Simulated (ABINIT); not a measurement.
# VRu (Pm-3m) in ABINIT: equation of state

Aim: energy against volume of VRu in PBE, for its equilibrium volume and stiffness.

All numbers are computed with ABINIT 10.8.3 (patched build); they aren't measurements. Logs are shortened: lines on timing, memory, paths and dates and some standing lists are left out, and cuts for length are marked. The log counts tension as positive stress, the text compression.

**1. The crystal as given**

The structure is cubic, space group Pm-3m (No. 221). Conventional cell: a = 2.990 Å, b = 2.990 Å, c = 2.990 Å, α = 90.00°, β = 90.00°, γ = 90.00°. Ru (site symmetry m-3m) is surrounded by 8 V at 2.59 Å. Around V (site symmetry m-3m) lie 8 Ru at 2.59 Å.

**2. Equation of state, PBE, collinear spin, ferromagnetic start**

The input, run.abi:

```
# Datasets: one volume each
ndtset 7
getwfk -1
scalecart1 3*0.9795861087
scalecart2 3*0.9864848297
scalecart3 3*0.9932883884
scalecart4 3*1.0000000000
scalecart5 3*1.0066227096
scalecart6 3*1.0131594038
scalecart7 3*1.0196128224

# Pseudopotentials
pp_dirpath "./"
pseudos "Ru.GGA_PBE-JTH.xml, V.GGA_PBE-JTH.xml"

# Structure
acell 3*1.0 Angstrom
rprim
     2.9900000000     0.0000000000     0.0000000000
     0.0000000000     2.9900000000     0.0000000000
     0.0000000000     0.0000000000     2.9900000000
ntypat 2
znucl 44 23
natom 2
typat 1 2
xred
     0.0000000000     0.0000000000     0.0000000000
     0.5000000000     0.5000000000     0.5000000000

# Plane-wave basis
ecut 15.0
pawecutdg 30.0

# k points
kptopt 1
ngkpt 9 9 9
nshiftk 1
shiftk 0.0 0.0 0.0

# Exchange and correlation
ixc 11

# Bands and occupations
nband 20
occopt 3
tsmear 0.05 eV

# Spin
nsppol 2
spinat
     0.0000000000     0.0000000000     1.0000000000
     0.0000000000     0.0000000000     2.0000000000

# SCF cycle
nstep 100
tolvrs 1.0e-9

# Output
iomode 3
prtwf 1
prtden 0
prteig 0
prtebands 0
```

Potentials or basis: JTH PAW PBE v2.0.

Run with:

```bash
> abinit run.abi > log 2>&1
```

run.abo:

```text
.Version 10.8.3 of ABINIT
 DATASET    1 : space group Pm -3 m (#221); Bravais cP (primitive cubic)
================================================================================
 Values of the parameters that define the memory need for DATASET  1.
     intxc =       0    ionmov =       0      iscf =      17    lmnmax =      18
     lnmax =       6     mgfft =      20  mpssoang =       3    mqgrid =    3001
     natom =       2  nloc_mem =       2    nspden =       2   nspinor =       1
    nsppol =       2      nsym =      48    n1xccc =       1    ntypat =       2
    occopt =       3   xclevel =       2
       mpw =         487          nfft =        8000          nkpt =          35
 PAW method is used; the additional fine FFT grid is defined by:
   mgfftf=        30    nfftf =     27000
================================================================================
================================================================================
[... 71 lines left out ...]
 DATASET    7 : space group Pm -3 m (#221); Bravais cP (primitive cubic)
================================================================================
 Values of the parameters that define the memory need for DATASET  7.
     intxc =       0    ionmov =       0      iscf =      17    lmnmax =      18
     lnmax =       6     mgfft =      24  mpssoang =       3    mqgrid =    3001
     natom =       2  nloc_mem =       2    nspden =       2   nspinor =       1
    nsppol =       2      nsym =      48    n1xccc =       1    ntypat =       2
    occopt =       3   xclevel =       2
       mpw =         540          nfft =       13824          nkpt =          35
 PAW method is used; the additional fine FFT grid is defined by:
   mgfftf=        30    nfftf =     27000
================================================================================
================================================================================

--------------------------------------------------------------------------------
------------- Echo of variables that govern the present computation ------------
--------------------------------------------------------------------------------
 -outvars: echo values of preprocessed input variables --------
            acell      1.8897261259E+00  1.8897261259E+00  1.8897261259E+00 Bohr
              amu      1.01070000E+02  5.09415000E+01
             ecut      1.50000000E+01 Hartree
           getwfk          -1
              ixc          11
           jdtset        1    2    3    4    5    6    7
         kptrlatt        9    0    0      0    9    0      0    0    9
          kptrlen1     4.98144320E+01
          kptrlen2     5.01652494E+01
          kptrlen3     5.05112276E+01
          kptrlen4     5.08525300E+01
          kptrlen5     5.11893116E+01
          kptrlen6     5.15217190E+01
          kptrlen7     5.18498917E+01
            natom           2
            nband          20
           ndtset           7
            ngfft1         20      20      20
            ngfft2         20      20      20
            ngfft3         20      20      20
            ngfft4         20      20      20
            ngfft5         20      20      20
            ngfft6         20      20      20
            ngfft7         24      24      24
          ngfftdg          30      30      30
             nkpt          35
           nspden           2
           nsppol           2
            nstep         100
             nsym          48
           ntypat           2
           occopt           3
        pawecutdg      3.00000000E+01 Hartree
         pawxcdev           0
           prtden           0
        prtebands           0
           prteig           0
            rprim1     2.9289624650E+00  0.0000000000E+00  0.0000000000E+00
                       0.0000000000E+00  2.9289624650E+00  0.0000000000E+00
                       0.0000000000E+00  0.0000000000E+00  2.9289624650E+00
            rprim2     2.9495896408E+00  0.0000000000E+00  0.0000000000E+00
                       0.0000000000E+00  2.9495896408E+00  0.0000000000E+00
                       0.0000000000E+00  0.0000000000E+00  2.9495896408E+00
            rprim3     2.9699322813E+00  0.0000000000E+00  0.0000000000E+00
                       0.0000000000E+00  2.9699322813E+00  0.0000000000E+00
                       0.0000000000E+00  0.0000000000E+00  2.9699322813E+00
[... 21 lines left out ...]
           xangst2     0.0000000000E+00  0.0000000000E+00  0.0000000000E+00
                       1.4747948204E+00  1.4747948204E+00  1.4747948204E+00
           xangst3     0.0000000000E+00  0.0000000000E+00  0.0000000000E+00
                       1.4849661407E+00  1.4849661407E+00  1.4849661407E+00
           xangst4     0.0000000000E+00  0.0000000000E+00  0.0000000000E+00
                       1.4950000000E+00  1.4950000000E+00  1.4950000000E+00
           xangst5     0.0000000000E+00  0.0000000000E+00  0.0000000000E+00
                       1.5049009509E+00  1.5049009509E+00  1.5049009509E+00
           xangst6     0.0000000000E+00  0.0000000000E+00  0.0000000000E+00
                       1.5146733087E+00  1.5146733087E+00  1.5146733087E+00
           xangst7     0.0000000000E+00  0.0000000000E+00  0.0000000000E+00
                       1.5243211695E+00  1.5243211695E+00  1.5243211695E+00
            xcart1     0.0000000000E+00  0.0000000000E+00  0.0000000000E+00
                       2.7674684460E+00  2.7674684460E+00  2.7674684460E+00
            xcart2     0.0000000000E+00  0.0000000000E+00  0.0000000000E+00
                       2.7869583025E+00  2.7869583025E+00  2.7869583025E+00
            xcart3     0.0000000000E+00  0.0000000000E+00  0.0000000000E+00
                       2.8061793121E+00  2.8061793121E+00  2.8061793121E+00
            xcart4     0.0000000000E+00  0.0000000000E+00  0.0000000000E+00
                       2.8251405582E+00  2.8251405582E+00  2.8251405582E+00
            xcart5     0.0000000000E+00  0.0000000000E+00  0.0000000000E+00
                       2.8438506437E+00  2.8438506437E+00  2.8438506437E+00
            xcart6     0.0000000000E+00  0.0000000000E+00  0.0000000000E+00
                       2.8623177236E+00  2.8623177236E+00  2.8623177236E+00
            xcart7     0.0000000000E+00  0.0000000000E+00  0.0000000000E+00
                       2.8805495383E+00  2.8805495383E+00  2.8805495383E+00
             xred      0.0000000000E+00  0.0000000000E+00  0.0000000000E+00
                       5.0000000000E-01  5.0000000000E-01  5.0000000000E-01
            znucl       44.00000   23.00000

================================================================================

 chkinp: Checking input parameters for consistency, jdtset=   1.

 chkinp: Checking input parameters for consistency, jdtset=   2.
[... 40 lines left out ...]
 getcut: wavevector=  0.0000  0.0000  0.0000  ngfft=  30  30  30
         ecut(hartree)=     30.000   => boxcut(ratio)=   2.19828

--- Pseudopotential description ------------------------------------------------
- pspini: atom type   1  psp file is ./Ru.GGA_PBE-JTH.xml
 Pseudopotential format is: paw10
 basis_size (lnmax)=  6 (lmn_size= 18), orbitals=   0   0   1   1   2   2
 Spheres core radius: rc_sph= 2.21046734
 Shapefunction is SIN type: shapef(r)=[sin(pi*r/rshp)/(pi*r/rshp)]**2
 Radius for shape functions =  2.00219127
 Compensation charge density is not taken into account in XC energy/potential

- pspini: atom type   2  psp file is ./V.GGA_PBE-JTH.xml
 Pseudopotential format is: paw10
 basis_size (lnmax)=  6 (lmn_size= 18), orbitals=   0   0   1   1   2   2
 Spheres core radius: rc_sph= 2.21062609
 Shapefunction is BESSEL type: shapef(r,l)=aa(1,l)*jl(q(1,l)*r)+aa(2,l)*jl(q(2,l)*r)
 Radius for shape functions =  2.01138968
 Compensation charge density is not taken into account in XC energy/potential

   1.57756632E+03                                ecore*ucvol(ha*bohr**3)
--------------------------------------------------------------------------------

================================================================================

--- !BeginCycle
iteration_state: {dtset: 1, }
solver: {iscf: 17, nstep: 100, nline: 4, wfoptalg: 10, }
tolerances: {tolvrs: 1.00E-09, }
...
[... 1255 lines left out ...]
 getcut: wavevector=  0.0000  0.0000  0.0000  ngfft=  24  24  24
         ecut(hartree)=     15.000   => boxcut(ratio)=   2.38943

 getcut : COMMENT -
  Note that boxcut > 2.2 ; recall that boxcut=Gcut(box)/Gcut(sphere) = 2
  is sufficient for exact treatment of convolution.
  Such a large boxcut is a waste : you could raise ecut
  e.g. ecut=   21.410241 Hartrees makes boxcut=2

 Fine grid specifications (used for densities):

 getcut: wavevector=  0.0000  0.0000  0.0000  ngfft=  30  30  30
         ecut(hartree)=     30.000   => boxcut(ratio)=   2.11198
--------------------------------------------------------------------------------
[... 170 lines left out ...]
-Cartesian components of stress tensor (GPa)         [Pressure= -8.3412E+00 GPa]
- sigma(1 1)=  8.34123240E+00  sigma(3 2)=  0.00000000E+00
- sigma(2 2)=  8.34123240E+00  sigma(3 1)=  0.00000000E+00
- sigma(3 3)=  8.34123240E+00  sigma(2 1)=  0.00000000E+00

== END DATASET(S) ==============================================================
================================================================================

 -outvars: echo values of variables after computation  --------
            acell      1.8897261259E+00  1.8897261259E+00  1.8897261259E+00 Bohr
           etotal1    -1.6777727969E+02
           etotal2    -1.6777974226E+02
           etotal3    -1.6778140582E+02
           etotal4    -1.6778235879E+02
           etotal5    -1.6778268094E+02
           etotal6    -1.6778243224E+02
           etotal7    -1.6778166146E+02
            fcart1    -0.0000000000E+00 -0.0000000000E+00 -0.0000000000E+00
                      -0.0000000000E+00 -0.0000000000E+00 -0.0000000000E+00
            fcart2    -0.0000000000E+00 -0.0000000000E+00 -0.0000000000E+00
                      -0.0000000000E+00 -0.0000000000E+00 -0.0000000000E+00
            fcart3    -0.0000000000E+00 -0.0000000000E+00 -0.0000000000E+00
                      -0.0000000000E+00 -0.0000000000E+00 -0.0000000000E+00
            fcart4    -0.0000000000E+00 -0.0000000000E+00 -0.0000000000E+00
                      -0.0000000000E+00 -0.0000000000E+00 -0.0000000000E+00
            fcart5    -0.0000000000E+00 -0.0000000000E+00 -0.0000000000E+00
                      -0.0000000000E+00 -0.0000000000E+00 -0.0000000000E+00
[... 38 lines left out ...]
                       0.0000000000E+00  0.0000000000E+00  0.0000000000E+00
           xangst1     0.0000000000E+00  0.0000000000E+00  0.0000000000E+00
                       1.4644812325E+00  1.4644812325E+00  1.4644812325E+00
           xangst2     0.0000000000E+00  0.0000000000E+00  0.0000000000E+00
                       1.4747948204E+00  1.4747948204E+00  1.4747948204E+00
           xangst3     0.0000000000E+00  0.0000000000E+00  0.0000000000E+00
                       1.4849661407E+00  1.4849661407E+00  1.4849661407E+00
           xangst4     0.0000000000E+00  0.0000000000E+00  0.0000000000E+00
                       1.4950000000E+00  1.4950000000E+00  1.4950000000E+00
           xangst5     0.0000000000E+00  0.0000000000E+00  0.0000000000E+00
                       1.5049009509E+00  1.5049009509E+00  1.5049009509E+00
           xangst6     0.0000000000E+00  0.0000000000E+00  0.0000000000E+00
                       1.5146733087E+00  1.5146733087E+00  1.5146733087E+00
           xangst7     0.0000000000E+00  0.0000000000E+00  0.0000000000E+00
                       1.5243211695E+00  1.5243211695E+00  1.5243211695E+00
             xred      0.0000000000E+00  0.0000000000E+00  0.0000000000E+00
                       5.0000000000E-01  5.0000000000E-01  5.0000000000E-01
 Calculation completed.
```

Run time: 3.2 min. Hardware: 1 thread of Arm Neoverse V2, shared host; peak memory 0.16 GiB.

What came out:

```
Equilibrium volume                      : 13.64 Å³/atom
Bulk modulus                            : 237 GPa
Pressure derivative of the bulk modulus : 4.5 (rough: it moves with the points fitted)
```

Energy against volume, from the lowest point:
```
volume (Å³/atom)  energy (meV/atom)
          12.564              73.49
          12.831              39.98
          13.098              17.35
          13.365               4.38
          13.633               0.00
          13.900               3.38
          14.167              13.87
```

Caveat: pressures at fixed basis lie under the slope of the energies. Zero-point motion and thermal expansion aren't in these numbers.
